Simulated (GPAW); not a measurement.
Set up this calculation in GPAW 26.7.0, as an ASE script.

| Item | Value |
| --- | --- |
| Task | single point |
| Functional | LDA |
| Potentials or basis | the program's PAW data sets (release 1.2.1) made for this functional |
| Cutoff | 600 eV |
| Basis | pw |
| k mesh | 5 × 5 × 2 |
| Occupations | fermi-dirac, width 0.05 eV |
| Spin | no spin polarisation |
| Maxiter | 120 |
| Convergence | default |

The system is CuBiSeO.

```
Bi Se Cu O
1.0
     3.94971    0.00000    0.00000
     0.00000    3.94971    0.00000
     0.00000    0.00000    9.06751
Bi Se Cu O
2 2 2 2
Direct
  0.50000 0.00000 0.13982
  0.00000 0.50000 0.86018
  0.00000 0.50000 0.32718
  0.50000 0.00000 0.67282
  0.50000 0.50000 0.50000
  0.00000 0.00000 0.50000
  0.00000 0.00000 0.00000
  0.50000 0.50000 0.00000
```

The cell is a database's computed one.

These files were run (other wordings do the same):

run.py

```python
from ase import Atoms
from ase.dft.bandgap import bandgap
from ase.io import write
from ase.units import GPa
from gpaw import GPAW, PW

atoms = Atoms(['Bi', 'Bi', 'Se', 'Se', 'Cu', 'Cu', 'O', 'O'],
              cell=[[3.949713, 0.0, 0.0],
                    [0.0, 3.949713, 0.0],
                    [0.0, 0.0, 9.067505]],
              scaled_positions=[[0.5, 0.0, 0.139821],
                                [0.0, 0.5, 0.860179],
                                [0.0, 0.5, 0.327176],
                                [0.5, 0.0, 0.672824],
                                [0.5, 0.5, 0.5],
                                [0.0, 0.0, 0.5],
                                [0.0, 0.0, 0.0],
                                [0.5, 0.5, 0.0]],
              pbc=True)

calc = GPAW(mode=PW(600),
            xc='LDA',
            kpts={'size': (5, 5, 2), 'gamma': True},
            occupations={'name': 'fermi-dirac', 'width': 0.05},
            nbands=63,
            maxiter=120,
            txt='gpaw.txt')
atoms.calc = calc
energy = atoms.get_potential_energy()
forces = atoms.get_forces()
stress = atoms.get_stress()
calc.write('gs.gpw')
write('result.traj', atoms)
print(f'Energy: {energy:.6f} eV')
print('Forces (eV/A):')
print(forces.round(4))
print('Stress (GPa):', (stress / GPa).round(3))
print('Fermi level:', round(calc.get_fermi_level(), 4), 'eV')
print(f'Gap: {bandgap(calc)[0]:.4f} eV, direct: {bandgap(calc, direct=True)[0]:.4f} eV')
```

Potentials or basis: the program's PAW data sets (release 1.2.1) made for this functional, pw.

Command:

```bash
$ OMP_NUM_THREADS=1 python run.py
```

It gave:

```yaml
Pressure: -8.6 GPa
Largest_force: 0.488 eV/Å
Band_gap_on_the_k_mesh: 0.14 eV, indirect (least direct gap 0.18 eV)
```

Caveat: with these Cu and Au data sets, volumes or pressures lay over 1.5 % or 2 GPa off other programs in two to four cells of ten; the cutoff is short for stress and forces, so pressures can be off by a GPa or more; spin-orbit coupling is left out, which as a rule narrows the gap of such compounds by several tenths of an eV; an odd mesh through Γ misses points on the zone boundary, where band edges often lie.

Wall time 82 s on 1 thread of Arm Neoverse V2 (shared host), peak memory 0.27 GiB.
